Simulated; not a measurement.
Pressure against volume: AlPt

```yaml
crystal:
  lattice:
    - [3.09155, 0.00000, 0.00000]
    - [0.00000, 3.09155, 0.00000]
    - [0.00000, 0.00000, 3.09155]
  atoms:
    - { symbol: Al, position: [0.00000, 0.00000, 0.00000] }
    - { symbol: Pt, position: [0.50000, 0.50000, 0.50000] }
```

The cell is the one relaxed in the Materials Project (mp-10903), not relaxed further here; entries there can be hypothetical.

Spin polarisation is left out, and whether a magnetic state lies lower isn't shown here.

Spin–orbit coupling is left out, though it moves levels of the heavy atoms by tenths of an eV or more.

Levels of theory: DFT, r2SCAN, all-electron LAPW, scalar-relativistic; DFT, r2SCAN, PAW with the program's default frozen-core files, scalar-relativistic.

For LAPW: a Γ-centred 11×11×11 k mesh, Fermi–Dirac smearing of 0.03 eV, basis error target 1 meV/atom, no spin polarisation. PAW takes a cutoff of 500 eV at this cell (files made with PBE, cores remade for this functional). The runs share mesh, smearing and spin set-up. Plane-wave (PAW) pressures include the program's estimate of the Pulay term.

The cell above is scaled evenly, with fractional coordinates and shape held.

```json
{"V/V(cell)": "0.9500", "V (Å³/atom)": "14.035", "P, LAPW (GPa)": "5.94", "P, PAW (GPa)": "5.78", "free energy over the lowest listed, PAW (meV/atom)": "6.7"}
{"V/V(cell)": "0.9750", "V (Å³/atom)": "14.405", "P, LAPW (GPa)": "0.30", "P, PAW (GPa)": "0.13", "free energy over the lowest listed, PAW (meV/atom)": "0.0"}
{"V/V(cell)": "1.0000", "V (Å³/atom)": "14.774", "P, LAPW (GPa)": "-4.60", "P, PAW (GPa)": "-4.75", "free energy over the lowest listed, PAW (meV/atom)": "5.5"}
{"V/V(cell)": "1.0250", "V (Å³/atom)": "15.143", "P, LAPW (GPa)": "-8.83", "P, PAW (GPa)": "-8.98", "free energy over the lowest listed, PAW (meV/atom)": "21.4"}
{"V/V(cell)": "1.0500", "V (Å³/atom)": "15.513", "P, LAPW (GPa)": "-12.47", "P, PAW (GPa)": "-12.62", "free energy over the lowest listed, PAW (meV/atom)": "46.4"}
```

Q: What do Birch–Murnaghan fits to the pressures give?

A: LAPW: V0 = 14.43 Å³/atom, B0 = 203 GPa, B0′ = 4.7; PAW: V0 = 14.41 Å³/atom, B0 = 204 GPa, B0′ = 4.7.

PAW's V0 lies -0.08 % from the all-electron value and its B0 0.3 %. Symmetry fixes shape and coordinates here, so this is the relaxed modulus.

Timing: 10 timed runs behind this (inputs of 2 atoms) took 5.9 to 29 s of wall time each (median 18 s), on one thread (processor not recorded). The program was a development build.
